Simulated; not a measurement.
Density of states of a AlGaAs₂ cell (a crystal with Al and Ga atoms exchanged, relaxed), per eV and atom, broadened by Gaussian smearing of width 0.1 eV and averaged over bins of 0.2 eV, from 8 eV under the Fermi level at most up to where the solved bands end.

These are results of an electronic-structure code, DFT PBE, scalar-relativistic, plane waves, PAW, not measurements.

Settings: cutoff 420 eV, Γ-centred mesh 4×4×4 on the computed 16-atom cell, Gaussian smearing of 0.02 eV; no spin polarisation.

```
CELL_PARAMETERS angstrom
4.05668 2.34215 -6.62145
-0.00008 -4.68556 -6.62195
-4.05789 2.34275 -6.62198
ATOMIC_POSITIONS crystal
Al 0.99854 0.50017 0.50002
Ga 0.49936 0.49895 0.99959
Ga 0.49978 0.99922 0.49931
Al 0.99860 0.00040 0.99984
Ga 0.49993 0.99910 0.99911
Al 0.99851 0.99990 0.50009
Al 0.99854 0.50011 0.99986
Ga 0.50027 0.49940 0.49898
As 0.87618 0.37427 0.37420
As 0.37332 0.37477 0.87469
As 0.37334 0.87499 0.37479
As 0.87589 0.87443 0.87437
As 0.37333 0.87469 0.87495
As 0.87577 0.87449 0.37420
As 0.87543 0.37466 0.87434
As 0.37332 0.37489 0.37518
```

```csv
E − E_F (eV),total,As 4p,Ga 4p,Al 3p,Ga 4s
-6.75,0.015,0.006,0.001,0.001,0.006
-6.55,0.258,0.111,0.008,0.008,0.118
-6.35,0.612,0.261,0.019,0.015,0.274
-6.15,0.574,0.252,0.020,0.017,0.213
-5.95,0.401,0.183,0.015,0.017,0.113
-5.75,0.458,0.224,0.018,0.020,0.077
-5.55,0.530,0.271,0.023,0.025,0.038
-5.35,0.501,0.259,0.017,0.024,0.026
-5.15,0.229,0.113,0.010,0.011,0.028
-4.95,0.269,0.140,0.011,0.012,0.019
-4.75,0.177,0.087,0.007,0.007,0.028
-4.55,0.179,0.093,0.010,0.008,0.011
-4.35,0.119,0.062,0.005,0.005,0.009
-4.15,0.063,0.034,0.003,0.002,0.002
-3.95,0.132,0.072,0.012,0.011,0.009
-3.75,0.491,0.290,0.087,0.088,0.007
-3.55,0.767,0.450,0.119,0.107,0.022
-3.35,0.307,0.178,0.048,0.043,0.011
-3.15,0.924,0.556,0.150,0.139,0.022
-2.95,0.765,0.462,0.116,0.127,0.014
-2.75,0.282,0.178,0.051,0.049,0.001
-2.55,0.860,0.554,0.143,0.145,0.006
-2.35,1.043,0.671,0.161,0.155,0.018
-2.15,0.864,0.567,0.119,0.114,0.018
-1.95,0.790,0.533,0.106,0.103,0.012
-1.75,0.745,0.516,0.106,0.099,0.006
-1.55,0.606,0.440,0.081,0.073,0.002
-1.35,0.943,0.695,0.125,0.097,0.005
-1.15,0.302,0.227,0.038,0.030,0.001
-0.95,0.368,0.290,0.045,0.028,0.000
-0.75,0.141,0.112,0.018,0.009,0.000
-0.55,0.231,0.194,0.022,0.011,0.000
-0.35,0.050,0.043,0.005,0.002,0.000
-0.15,0.002,0.002,0.000,0.000,0.000
0.05,0.000,0.000,0.000,0.000,0.000
0.25,0.005,0.000,0.000,0.000,0.002
0.45,0.004,0.000,0.000,0.000,0.002
0.65,0.001,0.000,0.000,0.000,0.000
0.85,0.033,0.006,0.003,0.004,0.010
```

The columns after the total are the largest Löwdin projections on the valence shells of the potentials, so they needn't add up, and the weight of a shell that a potential lacks goes to other orbitals. The cell has a gap on the mesh of 0.68 eV.

Cost: 2 runs of about 7.2 core-minutes in all (earlier runs that led there not counted), on Intel Xeon Processor @ 2.50GHz (Skylake/Cascade Lake) (shared hosts).